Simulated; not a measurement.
BeH2O2: gradients before and after relaxing the atoms

Start: an entry of the Crystallography Open Database (COD), taken as it stands.

Space group P2_12_12_1 (No. 19); a = 4.5336, b = 4.6255, c = 7.0384 Å.

```
site  Wyckoff  site symmetry       x       y       z
  Be       4a              1  0.0302  0.7077  0.6261
  H5       4a              1  0.2670  0.0960  0.5983
  H9       4a              1  0.3520  0.4340  0.7780
 O13       4a              1  0.1930  0.1040  0.0413
 O17       4a              1  0.1520  0.4240  0.7294
```

One atom of each set is listed.

Method: Kohn–Sham DFT, PBE, plane waves and PAW, scalar-relativistic, 420 eV cutoff, Γ-centred 5×5×3 k-points, Fermi–Dirac smearing 0.02 eV.

The largest force at the start is 1.8 eV/Å. Relaxing the ions at fixed cell moves them by 0.151 Å at most (atom 16, O) and 0.130 Å rms. End positions:

Be (0.0426, 0.6927, 0.6260)
H5 (0.2764, 0.0904, 0.5790)
H9 (0.3532, 0.4114, 0.7852)
O13 (0.1715, 0.1139, 0.0563)
O17 (0.1562, 0.3945, 0.7260)

```json
{"site": "Be", "moved (Å)": "0.089", "first shell before": "4 O at 1.60–1.65 Å", "first shell after": "4 O at 1.63–1.66 Å", "V_zz before (10²¹ V/m²)": "-0.079", "η before": "0.88"}
{"site": "H5", "moved (Å)": "0.145", "first shell before": "1 O at 1.02 Å", "first shell after": "1 O at 0.99 Å", "V_zz before (10²¹ V/m²)": "2.50", "η before": "0.08"}
{"site": "H9", "moved (Å)": "0.116", "first shell before": "1 O at 0.97 Å", "first shell after": "1 O at 0.99 Å", "V_zz before (10²¹ V/m²)": "4.01", "η before": "0.05"}
{"site": "O13", "moved (Å)": "0.151", "first shell before": "1 H at 1.02 Å, 2 Be at 1.63–1.64 Å; also 1 H at 2.01 Å", "first shell after": "1 H at 0.99 Å, 2 Be at 1.65 Å; also 1 H at 1.83 Å", "V_zz before (10²¹ V/m²)": "11.54", "η before": "0.47"}
{"site": "O17", "moved (Å)": "0.140", "first shell before": "1 H at 0.97 Å, 2 Be at 1.60–1.65 Å; also 1 H at 1.85 Å", "first shell after": "1 H at 0.99 Å, 2 Be at 1.63–1.66 Å; also 1 H at 1.83 Å", "V_zz before (10²¹ V/m²)": "10.69", "η before": "0.48"}
```

(1) How do the gradients change?

Answers

(1) 

```tsv
site	V_zz after	η after	change of V_zz
Be	0.064	0.78	–
H5	3.38	0.05	+0.88
H9	3.32	0.05	-0.69
O13	9.97	0.53	-1.57
O17	9.86	0.50	-0.83
```

The largest change of V_zz along a kept axis is on O13, from 11.54 to 9.97. In per cent, |V_zz| changes by -17 to +35 on H, -14 to -8 on O (all sites that start above 0.5). On Be the largest principal value lies along another axis in the second run, so the two V_zz can't be compared directly.

Before: At this cell the principal stresses reach 5 GPa in size with PBE, which can matter for small gradients.

Cost: of two timed runs behind this (inputs of 20 atoms), the shorter took 22 s of wall time and the longer 80 s, on one thread of Arm Neoverse V1. Launch command: `dft run input.yaml --threads 1 --pin off --max-ram 2560MiB --backend cpu --events-out ev --progress --plain --runs-dir out`. The hosts were shared, and the program was a development build.
